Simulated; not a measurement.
Crystal: AlRh.

```xyz
2
Lattice="2.9773 0.0000 0.0000 0.0000 2.9773 0.0000 0.0000 0.0000 2.9773" Properties=species:S:1:pos:R:3 pbc="T T T"
Rh    1.4887    1.4887    1.4887
Al    0.0000    0.0000    0.0000
```

The cell comes from a database or a generator and needn't be the stable form of this composition.

Base run:

- Program: an electronic-structure code
- Functional: LDA
- Potentials or basis: all-electron LAPW, scalar-relativistic
- Cutoff: 246 eV (chosen from the basis error)
- Basis error allowed: 0.001 eV/atom
- k mesh: 9 × 9 × 9
- Occupations: fermi-dirac, width 0.05 eV
- Spin: no spin polarisation

Its results: pressure -6.2 GPa.

Problem. The run is repeated on the same cell with these changes: functional from LDA to PBEsol. What comes out?

Solution. Pressure -1.2 GPa.

PBEsol binds less tightly than LDA, so the same cell stands under more pressure.

Wall-clock times with 2 atoms in the input: LDA band structure, 7.7 s; PBEsol band structure, 9.8 s. They ran on one thread of Intel Xeon at 2.7 GHz. Each time covers all that its run computed. The hosts were shared, so the times are rough. The program was a development build.
